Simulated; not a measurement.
## Varying the input for SrGe3Pt

The reference input for the program (plane-wave DFT with PAW):

```yaml
crystal:
  lattice:
    - [-2.25659627, 2.25659627, 5.06081177]
    - [2.25659627, -2.25659627, 5.06081177]
    - [2.25659627, 2.25659627, -5.06081177]
  atoms:
    - { symbol: Sr, position: [0.00049099, 0.00049099, 0.0] }
    - { symbol: Ge, position: [0.25566106, 0.75566106, 0.5] }
    - { symbol: Ge, position: [0.75566106, 0.25566106, 0.5] }
    - { symbol: Ge, position: [0.40158048, 0.40158048, 0.0] }
    - { symbol: Pt, position: [0.64660441, 0.64660441, 0.0] }
basis:
  ecutwfc: 420
kpoints:
  mp_grid: { grid: [4, 4, 4] }
hamiltonian:
  xc: pbe
scf:
  occupations: { method: gaussian, width: 0.1 }
output:
  forces: true
  stress: true
  eigenvalues: true
```

Command:

```bash
dft run input.yaml --threads 1 --pin off --max-ram 1331MiB --backend cpu --events-out ev --progress --plain --runs-dir out
```

The run converges in 7 SCF iterations on 13 irreducible k-points: pressure 1.71 GPa, largest force 0.299 eV/Å, no gap.

Settings here are deliberately varied, not converged. Each trial's input is given as a difference from the reference's; energies are extrapolated to zero smearing where there is one, and pressure is positive in compression. Charged cells sit in a uniform background, and their pressures hang on that convention.

Trial 1 (volume scaled):

```diff
 crystal:
   lattice:
-    - [-2.25659627, 2.25659627, 5.06081177]
-    - [2.25659627, -2.25659627, 5.06081177]
-    - [2.25659627, 2.25659627, -5.06081177]
+    - [-2.2715410517, 2.2715410517, 5.0943280565]
+    - [2.2715410517, -2.2715410517, 5.0943280565]
+    - [2.2715410517, 2.2715410517, -5.0943280565]
+total_charge: -2
-basis:
-  ecutwfc: 420
+basis: {}
 kpoints:
-  mp_grid: { grid: [4, 4, 4] }
+  mp_grid: { grid: [2, 2, 2], shift: [0.5, 0.5, 0] }
 scf:
+  self_checks: high
```

The run converges in 9 SCF iterations on 3 irreducible k-points: pressure -4.83 GPa (with the neutralising background of the charged cell), largest force 0.473 eV/Å, gap on the sampled k-points 1.10 eV (the reference is a metal, so it comes from the sampling or the changed settings). It warns that the mesh lowers the symmetry.

Trial 2:

```diff
 kpoints:
-  mp_grid: { grid: [4, 4, 4] }
+  mp_grid: { kspacing: 1.2 }
 scf:
+  mixing: { ndim: 2, preconditioner: kerker_dos }
+  initial_density: { chi_scale: 0, normalization: atom }
+  max_iter: 51
```

The run converges in 17 SCF iterations on 4 irreducible k-points: energy 50.3 meV per atom above the reference, pressure 1.73 GPa, largest force 1.658 eV/Å, no gap.

Trial 3 (origin moved):

```diff
 crystal:
   atoms:
-    - { symbol: Sr, position: [0.00049099, 0.00049099, 0.0] }
-    - { symbol: Ge, position: [0.25566106, 0.75566106, 0.5] }
-    - { symbol: Ge, position: [0.75566106, 0.25566106, 0.5] }
-    - { symbol: Ge, position: [0.40158048, 0.40158048, 0.0] }
-    - { symbol: Pt, position: [0.64660441, 0.64660441, 0.0] }
+    - { symbol: Sr, position: [0.09249099, 0.00249099, 0.672] }
+    - { symbol: Ge, position: [0.34766106, 0.75766106, 1.172] }
+    - { symbol: Ge, position: [0.84766106, 0.25766106, 1.172] }
+    - { symbol: Ge, position: [0.49358048, 0.40358048, 0.672] }
+    - { symbol: Pt, position: [0.73860441, 0.64860441, 0.672] }
 kpoints:
-  mp_grid: { grid: [4, 4, 4] }
+  mp_grid: { kspacing: 0.43 }
 scf:
-  occupations: { method: gaussian, width: 0.1 }
+  occupations: { method: tetrahedron_uncorrected }
 output:
+  populations: true
```

The run converges in 8 SCF iterations on 18 irreducible k-points: energy 37.1 meV per atom above the reference, pressure 2.57 GPa, largest force 0.219 eV/Å, no gap. It warns that the printed bands weren't solved further after the SCF.

Cost: 4 timed runs behind this (PBE single point; inputs of 5 atoms) took 6 to 16 s of wall time each, on one thread (processor not recorded). The program was a development build.
